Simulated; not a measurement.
# ZrS (Fm-3m): further runs

One crystal, ZrS, is run at these levels: BLYP+D4, revPBE, LDA, PBEsol; tasks: single point, Wannier functions, phonons, band structure.

All numbers are computed with an electronic-structure code; they aren't measurements. Logs are shortened: lines on timing, memory, paths and dates and some standing lists are left out, and cuts for length are marked.

## Step 1: The crystal as given

The structure is cubic, space group Fm-3m (No. 225). The conventional cell has a = 5.250 Å, b = 5.250 Å, c = 5.250 Å, α = 90.00°, β = 90.00°, γ = 90.00°. Zr (site symmetry m-3m) is surrounded by 6 S at 2.62 Å. Around S (site symmetry m-3m) lie 6 Zr at 2.62 Å.

## Step 2: Single point, BLYP+D4, 18.09 Å³/atom

input.yaml reads:

```yaml
crystal:
  lattice:
    - [0.0, 2.625, 2.625]
    - [2.625, 0.0, 2.625]
    - [2.625, 2.625, 0.0]
  atoms:
    - { symbol: Zr, position: [0.0, 0.0, 0.0] }
    - { symbol: S, position: [0.5, 0.5, 0.5] }
hamiltonian:
  xc: blyp
  pseudopotentials: { kind: nc }
  dispersion: d4
kpoints:
  mp_grid: { grid: [9, 9, 9] }
scf:
  occupations: { method: cold, width: 0.05 }
output:
  forces: true
  stress: true
  eigenvalues: true
```

Potentials or basis: NC with PseudoDojo standard (PBE files).

The run is started by

```console
$ dft run input.yaml --threads 2 --pin off --max-ram 5120MiB --backend cpu --events-out ev --progress --plain --runs-dir out
```

The log of the run:

```text
Warning: RAYON_NUM_THREADS=2 ignored (pool sized by the plan → 2); use --threads N
Engine: dft, aarch64-unknown-linux-gnu
Pseudopotentials: kind: nc
Pseudopotential: Zr, nc, valence charge 12, recommended cutoff 897.975746 eV (normal), Zr.nc.paw
Pseudopotential: S, nc, valence charge 6, recommended cutoff 770 eV (normal), S.nc.paw (PseudoDojo's, or run here from an input of PseudoDojo's: the run reads no file of this project's for it)
Functional definition: BLYP
  parameter beta = 0.0042
  parameter a = 0.04918
  parameter b = 0.132
  parameter c = 0.2533
  parameter d = 0.349
  exchange = b88_x(beta = beta)
  correlation = lyp_c(a = a, b = b, c = c, d = d)
Crystal: 2 atoms, lattice volume = 36.176 Å³
Basis set: ecut = 897.975746 eV, 2229 PW (Γ), exchange–correlation on 80×80×80 points (8 copies of the dense FFT grid, shifted against one another)
Bands: 13, of which v1, the nominal top of the filled ones, is band 9 counted from 1 (8 counted from 0)
Symmetry: 48 space group operations
Space group: Fm-3m (ITA 225), of the structure as read, at distance tolerance 3.3e-5 Å
k-points: 35 of 729
Non-local potential: Zr, projectors of the file, l = 0: 2, l = 1: 2, l = 2: 2
Non-local potential: S, projectors of the file, l = 0: 2, l = 1: 2, l = 2: 2
Initial density: superposition of atomic densities (chi_scale 0.1, normalization cell, long waves kept (reshape's long-wave potential 0.00 eV rms))
Initial wavefunctions: pseudopotential atomic-orbital guess
Functional: x = b88, c = lyp
SCF iter   1: F=—  HF=-1676.335980 eV  |F-HF|=—  |Δ(HF+E_count)|=         —  Δρ=2.61e-2  dr2=2.63e-1  ethr=3.10e-3  ⟨swp⟩=7.6  Hψ=7490  notcnv=0  defer=3
automatic band count: the SCF goes on with 17 bands, as 13 were too few: the levels above may hold too much charge
preconditioner: auto → Kerker (q_TF=auto, 2.429 Å⁻¹)  [metal: Δε(μ)=0.034 eV  Ē_g=11.264 eV  σ=0.050 eV  W_gap=0.38  n_scr=14 (ndim 8)  ℏωp=19.5 eV  f_vac=0.000  D(μ)=1.32/eV (n_scr^D=14)]
SCF iter   2: F=—  HF=-1676.287607 eV  |F-HF|=—  |Δ(HF+E_count)|=   4.84e-2  S|Δr|=    0.00e0  Δρ=1.26e-2  dr2=4.95e-2  ethr=1.46e-3  ⟨swp⟩=2.1  Hψ=1029  notcnv=0  defer=93
preconditioner: auto → none  [insulator: Δε(μ)=0.098 eV  Ē_g=11.399 eV  σ=0.050 eV  W_gap=0.85  n_scr=14 (ndim 8)  ℏωp=19.5 eV  f_vac=0.000  D(μ)=1.65/eV (n_scr^D=14)  ε∞_Penn≈3.9]
SCF iter   3: F=—  HF=-1676.283642 eV  |F-HF|=—  |Δ(HF+E_count)|=   3.97e-3  S|Δr|=    0.00e0  Δρ=3.24e-3  dr2=4.83e-3  ethr=2.75e-4  ⟨swp⟩=2.9  Hψ=793  notcnv=0  defer=97
SCF iter   4: F=—  HF=-1676.282867 eV  |F-HF|=—  |Δ(HF+E_count)|=   7.75e-4  S|Δr|=    0.00e0  Δρ=4.19e-4  dr2=4.99e-5  ethr=2.68e-5  ⟨swp⟩=2.1  Hψ=665  notcnv=0  defer=97
SCF iter   5: F=—  HF=-1676.282898 eV  |F-HF|=—  |Δ(HF+E_count)|=   3.12e-5  S|Δr|=    0.00e0  Δρ=1.57e-4  dr2=2.87e-6  ethr=2.77e-7  ⟨swp⟩=2.5  Hψ=876  notcnv=0  defer=97
SCF iter   6: F=-1676.282902 eV  HF=-1676.282902 eV  |F-HF|=9.91e-9  |Δ(HF+E_count)|=   3.92e-6  S|Δr|=    0.00e0  Δρ=1.38e-5  dr2=4.42e-8  ethr=5.56e-10  ⟨swp⟩=12.0  Hψ=4626  notcnv=0
SCF 1 converged in 6 iterations: F = -1676.282902 eV  dr2 = 4.42e-8
SCF converged after 6 iterations
Stability not checked: this state was not tested for a lower state beside it, because cold or Methfessel-Paxton smearing, or corrected tetrahedra, fill the levels in a way that the test cannot read (fill_not_monotonic; see scf.lower_state_search)
Free energy (F): -1676.282902 eV
Harris-Foulkes:  -1676.282902 eV  (|F-HF|=9.91e-9)
Internal energy: -1676.282077 eV  (E = F + TS)
E sigma→0 (E₀):  -1676.282627 eV
Entropy (-TS):   -0.000825 eV (-0.412 meV/atom)
Fermi energy:    15.205934 eV
--- Per-component energies (eV) ---
  E_band       = -62.143297
  E_kinetic    = 504.738863
  E_local      = -967.959392  (includes V_loc(G=0)·N_el)
  E_nonlocal   = 277.655137
  E_hartree    = 214.282761
  E_xc         = -356.786196
  E_vxc        = -305.147890  (∫ρ·V_xc dr)
  E_ewald      = -1346.979466
  E_disp       = -1.233784  (pairwise vdW)
  E_smearing   = -0.000825  (= −TS)
  E_closure    = 0.000000  (closes the sum)
  Σ components = -1676.282902   (vs F -1676.282902, Δ=0.00e0)
--- Forces (eV/Å), atoms counted from 1 ---
  atom   1  Zr    -0.00000000     0.00000000     0.00000000
  atom   2  S      0.00000000    -0.00000000    -0.00000000
  max |Σ_I F_I| component: 9.86e-31 eV/Å
--- Stress (GPa, compression-positive) ---
       -0.296135       0.000000       0.000000
        0.000000      -0.296135       0.000000
        0.000000       0.000000      -0.296135
  P = ⅓ Tr σ = -0.2961 GPa (-2.961 kbar)
--- Band table (eV; the first three rows and the last of 35) ---
  k-point 0: bands = ["-34.8538", "-12.8319", "-12.8319", "-12.8319", "-0.6555", "11.6165", "11.6165", "11.6165", "13.8829", "13.8829", "13.8829", "14.5355", "14.5355", "17.2972", "22.8684", "27.2798", "27.2798"]
  k-point 1: bands = ["-34.8508", "-12.8729", "-12.8354", "-12.8354", "-0.5057", "10.8118", "11.0882", "11.0882", "14.1353", "14.1353", "14.1850", "15.2857", "15.2857", "17.9591", "23.3078", "26.4571", "26.7102"]
  k-point 2: bands = ["-34.8433", "-12.9747", "-12.8442", "-12.8442", "-0.1048", "9.3981", "10.2509", "10.2509", "14.6571", "14.7543", "14.7543", "16.8704", "16.8704", "19.2741", "23.4750", "25.1176", "25.1176"]
  k-point 34: bands = ["-34.8209", "-13.0403", "-12.9984", "-12.9386", "0.4486", "8.8613", "9.4094", "9.4714", "14.8066", "15.7169", "16.9903", "17.4238", "17.8020", "22.1058", "22.8236", "23.5150", "24.6520"]
```

It took 2.2 s on 2 threads of Arm Neoverse V1, shared host; peak memory 0.33 GiB.

Results:

- Free energy: -1676.2829 eV
- Pressure: -0.3 GPa
- Band gap on the k mesh: none (metal or under the smearing width)

Caveat: the potentials were made for another functional, which shifts forces and pressure; pairwise dispersion overbinds metals, which lowers pressure and volume.

## Step 3: Wannier functions, BLYP+D4

run.py reads:

```python
import json

import ase.io
import numpy as np
import spglib

import dft as az

atoms = ase.io.read("ZrS.cif")
cell, frac, numbers = spglib.find_primitive((atoms.cell[:], atoms.get_scaled_positions(), atoms.numbers), symprec=1e-5)
atoms = ase.Atoms(numbers, cell=cell, scaled_positions=frac, pbc=True)

calculation = (
    az.Crystal.from_ase(atoms)
    .calculation()
    .kpoints(9, 9, 9)
    .functional("blyp", dispersion="d4")
    .pseudopotentials(kind="nc")
    .scf(extra_bands=14)
    .occupations(method="cold", width=0.05)
    .wannier(mesh=(6, 6, 6), projections=(az.TrialShell(site=1, l="p"), az.TrialShell(site=0, l="d")),
        minimise=True, disentanglement_window=(5.7, 27.2), disentanglement_frozen_window=(7.2, 15.5),
        write_xyz=True)
    .band_table(publish=True)
)
outcome = calculation.run(threads=2, events_out="events.jsonl")

report = outcome.report
for line in open("events.jsonl"):
    event = json.loads(line)
    if event["event"] == "scf_iter":
        d = event["data"]
        print(f"SCF {d['iter']:3d}  HF = {d['harris_foulkes_ev']:.6f} eV  dr2 = {d['dr2_ev']:.2e} eV")
    elif event["event"] in ("relax_step", "md_step"):
        d = event["data"]
        print(f"{event['event']} {d['step']:3d}  E = {d['lagrangian_ev']:.6f} eV")
np.set_printoptions(precision=5, suppress=True, linewidth=110)
print("converged:", report["converged"], "after", report["n_iterations"], "iterations")
print(f"free energy {report['free_energy_ev']:.6f} eV, Fermi level {report['fermi_energy_ev']:.4f} eV")
for key in ("band_edges_ev", "magnetization_mub", "site_moments_mub", "site_moments_nc_mub", "forces_ev_ang",
                "stress_gpa"):
    if report.get(key) is not None:
        print(key, np.array(report[key]), sep="\n")
```

ZrS.cif reads:

```cif
data_ZrS
_cell_length_a 5.25000000
_cell_length_b 5.25000000
_cell_length_c 5.25000000
_cell_angle_alpha 90.00000000
_cell_angle_beta 90.00000000
_cell_angle_gamma 90.00000000
_space_group_name_H-M_alt 'Fm-3m'
_space_group_name_Hall '-F 4 2 3'
_space_group_IT_number 225
loop_
_space_group_symop_operation_xyz
'x,y,z'
'-x,-y,-z'
'-y,x,z'
'y,-x,-z'
'-x,-y,z'
'x,y,-z'
'y,-x,z'
'-y,x,-z'
'x,-y,-z'
'-x,y,z'
'-y,-x,-z'
'y,x,z'
'-x,y,-z'
'x,-y,z'
'y,x,-z'
'-y,-x,z'
'z,x,y'
'-z,-x,-y'
'z,-y,x'
'-z,y,-x'
'z,-x,-y'
'-z,x,y'
'z,y,-x'
'-z,-y,x'
'-z,x,-y'
'z,-x,y'
'-z,-y,-x'
'z,y,x'
'-z,-x,y'
'z,x,-y'
'-z,y,x'
'z,-y,-x'
'y,z,x'
'-y,-z,-x'
'x,z,-y'
'-x,-z,y'
'-y,z,-x'
'y,-z,x'
'-x,z,y'
'x,-z,-y'
'-y,-z,x'
'y,z,-x'
'-x,-z,-y'
'x,z,y'
'y,-z,-x'
'-y,z,x'
'x,-z,y'
'-x,z,-y'
'x,y+1/2,z+1/2'
'-x,-y+1/2,-z+1/2'
'-y,x+1/2,z+1/2'
'y,-x+1/2,-z+1/2'
[... 63 lines left out ...]
'-z+1/2,y,-x+1/2'
'z+1/2,-x,-y+1/2'
'-z+1/2,x,y+1/2'
'z+1/2,y,-x+1/2'
'-z+1/2,-y,x+1/2'
'-z+1/2,x,-y+1/2'
'z+1/2,-x,y+1/2'
'-z+1/2,-y,-x+1/2'
'z+1/2,y,x+1/2'
'-z+1/2,-x,y+1/2'
'z+1/2,x,-y+1/2'
'-z+1/2,y,x+1/2'
'z+1/2,-y,-x+1/2'
'y+1/2,z,x+1/2'
'-y+1/2,-z,-x+1/2'
'x+1/2,z,-y+1/2'
'-x+1/2,-z,y+1/2'
'-y+1/2,z,-x+1/2'
'y+1/2,-z,x+1/2'
'-x+1/2,z,y+1/2'
'x+1/2,-z,-y+1/2'
'-y+1/2,-z,x+1/2'
'y+1/2,z,-x+1/2'
'-x+1/2,-z,-y+1/2'
'x+1/2,z,y+1/2'
'y+1/2,-z,-x+1/2'
'-y+1/2,z,x+1/2'
'x+1/2,-z,y+1/2'
'-x+1/2,z,-y+1/2'
'x+1/2,y+1/2,z'
'-x+1/2,-y+1/2,-z'
'-y+1/2,x+1/2,z'
'y+1/2,-x+1/2,-z'
'-x+1/2,-y+1/2,z'
'x+1/2,y+1/2,-z'
'y+1/2,-x+1/2,z'
'-y+1/2,x+1/2,-z'
'x+1/2,-y+1/2,-z'
'-x+1/2,y+1/2,z'
'-y+1/2,-x+1/2,-z'
'y+1/2,x+1/2,z'
'-x+1/2,y+1/2,-z'
'x+1/2,-y+1/2,z'
'y+1/2,x+1/2,-z'
'-y+1/2,-x+1/2,z'
'z+1/2,x+1/2,y'
'-z+1/2,-x+1/2,-y'
'z+1/2,-y+1/2,x'
'-z+1/2,y+1/2,-x'
'z+1/2,-x+1/2,-y'
'-z+1/2,x+1/2,y'
'z+1/2,y+1/2,-x'
'-z+1/2,-y+1/2,x'
'-z+1/2,x+1/2,-y'
'z+1/2,-x+1/2,y'
'-z+1/2,-y+1/2,-x'
'z+1/2,y+1/2,x'
'-z+1/2,-x+1/2,y'
'z+1/2,x+1/2,-y'
'-z+1/2,y+1/2,x'
'z+1/2,-y+1/2,-x'
'y+1/2,z+1/2,x'
'-y+1/2,-z+1/2,-x'
'x+1/2,z+1/2,-y'
'-x+1/2,-z+1/2,y'
'-y+1/2,z+1/2,-x'
'y+1/2,-z+1/2,x'
'-x+1/2,z+1/2,y'
'x+1/2,-z+1/2,-y'
'-y+1/2,-z+1/2,x'
'y+1/2,z+1/2,-x'
'-x+1/2,-z+1/2,-y'
'x+1/2,z+1/2,y'
'y+1/2,-z+1/2,-x'
'-y+1/2,z+1/2,x'
'x+1/2,-z+1/2,y'
'-x+1/2,z+1/2,-y'
loop_
_atom_site_label
_atom_site_type_symbol
_atom_site_symmetry_multiplicity
_atom_site_Wyckoff_symbol
_atom_site_fract_x
_atom_site_fract_y
_atom_site_fract_z
_atom_site_occupancy
Zr1 Zr 4 a 0.0000000000 0.0000000000 0.0000000000 1
S1 S 4 b 0.5000000000 0.0000000000 0.0000000000 1
```

Potentials or basis: NC or PseudoDojo by element.

The run is started by

```console
$ python run.py
```

The log of the run:

```text
DeckWarning: basis.ecutwfc = 897.975746 eV, auto-derived from the records' recommended cutoffs: set by Zr (normal level)
PlacementWarning: RAYON_NUM_THREADS=2 ignored (pool sized by the plan → 2); use plan(threads=…)
SCF   1  HF = -1676.336828 eV  dr2 = 2.64e-01 eV
SCF   2  HF = -1676.287697 eV  dr2 = 4.94e-02 eV
SCF   3  HF = -1676.283611 eV  dr2 = 4.76e-03 eV
SCF   4  HF = -1676.282871 eV  dr2 = 4.54e-05 eV
SCF   5  HF = -1676.282897 eV  dr2 = 2.67e-06 eV
SCF   6  HF = -1676.282901 eV  dr2 = 3.99e-08 eV
converged: True after 6 iterations
free energy -1676.282901 eV, Fermi level 15.2059 eV
magnetization_mub
0.0
```

wannier.spreads.toml:

```text
omega_i_ang2 = 13.875678870876243
omega_d_ang2 = 0.0000000000000000000000004258039909991551
omega_od_ang2 = 0.6716218082630208
omega_total_ang2 = 14.547300679139264
least_projectability = 0.37619638222144786
b_vectors_match_mmn = true
n_iter = 32
converged = true
rejected_fitted_steps = 1
dis_converged = true
dis_n_iter = 100
dis_n_moved = 0
dis_level_miss = 0.012499010605649327

[[wannier]]
r = [-0.000000000000007686470573055783, 0.000000000000018258250555497566, -0.00000000000000006076135534737315]
spread = 1.6444821933315326

[[wannier]]
r = [-0.000000000000013467518554059762, -0.00000000000002410355437387714, 0.000000000000002805849860708214]
spread = 1.6444834606075442

[[wannier]]
r = [2.624999999999998, 2.624999999999999, 2.625]
spread = 1.663677940513665

[[wannier]]
r = [2.6249999999999933, 2.624999999999991, 2.6249999999999916]
spread = 1.6636863510227151

[[wannier]]
r = [2.6249999999999902, 2.624999999999995, 2.6250000000000027]
spread = 1.6636863510273336

[[wannier]]
r = [0.000000000000004795100238679613, -0.000000000000017407969527913633, -0.00000000000001558876515716289]
spread = 2.0890922487088748

[[wannier]]
r = [0.00000000000002408382483736207, 0.000000000000012578179021193606, -0.000000000000009785968914447132]
spread = 2.0890922487313883

[[wannier]]
r = [0.0000000000000101505675007896, -0.000000000000008790388632265999, -0.0000000000000004827860942950589]
spread = 2.0890998851962195

[[curvature_check]]
after_line_search = 9
omega_tilde_before_ang2 = 0.6881277871556977
krylov_steps = 35
lowest_ritz_value_ang2 = -0.03715401391885571
residual_ang2 = 3.740601425442523e-11
settled = true
first_negative_step = 3
curvature_along_ang2 = -0.037154014881446804
angle_rad = 1.5707963267948966
omega_tilde_after_ang2 = 0.6720916321752644
outcome = "escaped"

[[curvature_check]]
after_line_search = 32
omega_tilde_before_ang2 = 0.6716218082630208
krylov_steps = 35
lowest_ritz_value_ang2 = 1.2565602789015043e-10
residual_ang2 = 8.1333077844243285e-19
settled = true
outcome = "no-negative-curvature"
```

wannier.win:

```text
! dft wannier90 interface
! projections by site (counted from 0) and shell: 1 3P, 0 4D
! states of the run's bands (counted from 1): 1-19
num_bands = 19
num_wann  = 8
num_iter  = 2000
dis_win_min = 5.7
dis_win_max = 27.2
dis_froz_min = 7.2
dis_froz_max = 15.5
dis_num_iter = 10000
guiding_centres = true
write_xyz = true

begin unit_cell_cart
Ang
                      0.0                    2.625                    2.625
                    2.625                      0.0                    2.625
                    2.625                    2.625                      0.0
end unit_cell_cart

begin atoms_frac
Zr                       0.0                      0.0                      0.0
S                        0.5                      0.5                      0.5
end atoms_frac

mp_grid = 6 6 6

begin kpoints
                      0.0                      0.0                      0.0
                      0.0                      0.0      0.16666666666666666
                      0.0                      0.0       0.3333333333333333
                      0.0                      0.0                      0.5
                      0.0                      0.0       0.6666666666666666
                      0.0                      0.0       0.8333333333333334
[... 208 lines left out ...]
       0.8333333333333334       0.8333333333333334       0.6666666666666666
       0.8333333333333334       0.8333333333333334       0.8333333333333334
end kpoints

fermi_energy = 15.224143831856994

begin projections
f=0.5,0.5,0.5: p
f=0.0,0.0,0.0: d
end projections
```

It took 6.5 s on 2 threads of Arm Neoverse V1, shared host; peak memory 0.52 GiB.

Results:

```yaml
Free_energy: -1676.2829 eV
Band_gap_on_the_k_mesh: none (metal or under the smearing width)
Total_Wannier_spread: 14.55 Å² over 8 functions
```

Levels at points of the mesh, in eV from the Fermi level:
```
           k point  band 6  band 7  band 8  band 9  band 10  band 11  band 12  band 13
(0.00, 0.00, 0.00)   -3.59   -3.59   -3.59   -1.32    -1.32    -1.32    -0.67    -0.67
```

Wannier centres (Å) and spreads (Å²):
```tsv
function	x	y	z	spread
1	0.000	0.000	0.000	1.645
2	0.000	0.000	0.000	1.645
3	2.625	2.625	2.625	1.664
4	2.625	2.625	2.625	1.664
5	2.625	2.625	2.625	1.664
6	0.000	0.000	0.000	2.089
7	0.000	0.000	0.000	2.089
8	0.000	0.000	0.000	2.089
```

Caveat: the potentials were made for another functional, which shifts forces and pressure; pairwise dispersion overbinds metals, which lowers pressure and volume.

(Continued in part 2 of 2.)
